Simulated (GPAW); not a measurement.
Runs of GPAW 26.7.0 on SnO2 (Cassiterite). It takes space group P4_2/mnm (No. 136, tetragonal). The conventional cell has a = 4.738 Å, b = 4.738 Å, c = 3.187 Å, α = 90.00°, β = 90.00°, γ = 90.00°. Sn (site symmetry mmm) is surrounded by 6 O at 2.05 to 2.06 Å. O (site symmetry m2m) has 3 Sn at 2.05 to 2.06 Å as nearest neighbours. 

```csv
task,level,potentials or basis,spin,cell,band path,band points,spin axis theta (degrees),spin axis phi (degrees),soc after scf,gap on the mesh (eV),pressure (GPa),relaxed volume (Å³/atom),largest force (eV/Å)
band structure,vdW-DF-cx,"GPAW PAW data sets (gpaw-data 1.2.1), pw","SOC, no magnetisation",as given,"GXMGZRAZ,XR,MA",100,90,45,second variation,1.37,-,-,0.27
relaxation of cell and atoms,rSCAN,"GPAW PAW data sets (gpaw-data 1.2.1), pw",off,relaxed to 2 GPa,-,-,-,-,-,2.02,2.0,-,0.01
relaxation of cell and atoms,PBEint,"PAW data sets generated in the run's folder for this functional, pw",off,relaxed,-,-,-,-,-,0.93,-0.1,12.24,0.01
relaxation of cell and atoms,BLYP,"PAW data sets generated in the run's folder for this functional, pw",off,relaxed,-,-,-,-,-,0.57,0.3,12.77,0.03
band structure,BP86,"PAW data sets generated in the run's folder for this functional, pw","SOC, no magnetisation",as given,"GXMGZRAZ,XR,MA",100,54.7,45,second variation,1.27,9.0,-,0.25
band structure,revPBE,"the program's PAW data sets (release 1.2.1) made for this functional, pw","SOC, no magnetisation",as given,"GXMGZRAZ,XR,MA",80,0,0,second variation,1.38,13.0,-,0.28
band structure,optB88-vdW,"GPAW PAW data sets (gpaw-data 1.2.1), pw","SOC, no magnetisation",as given,"GXMGZRAZ,XR,MA",60,90,0,second variation,(b),-,-,(a)
```

Alike in all rows: k mesh 4 × 4 × 5; cutoff (eV) 800; smearing fermi-dirac 0.05 eV; the mesh is coarse, so values aren't converged.

Fill in the values left out.

(a) 0.30; (b) 1.41.

Caveats: spin-orbit coupling was added after a scalar SCF, so levels and gaps hold it while energy, forces, pressure and moments don't (some runs); this program's spin-orbit splittings come out too wide for heavy elements (some runs); the PAW data sets were made with another functional, which shifts forces and pressure a little (some runs); the real-space grid changes only in steps as the cell moves (some runs); spin-orbit coupling is left out, which moves the levels of the heavy elements (some runs).

A k mesh can miss the band edges, and rows without SOC leave out spin-orbit coupling on Sn.

Runs at the PBE level aren't shown here.

Wall-clock times with 6 atoms in the input: optB88-vdW band structure, 58 s; BP86 band structure, 97 s; vdW-DF-cx band structure, 1.8 min; revPBE band structure, 1.9 min; BLYP cell relaxation, 2.9 min; PBEint cell relaxation, 3 min; rSCAN cell relaxation, 8.3 min. They ran on one thread of AMD EPYC 9R45 (Zen 5) or Intel Xeon 6975P-C (Granite Rapids). Each time covers all that its run computed. The hosts were shared with other jobs.
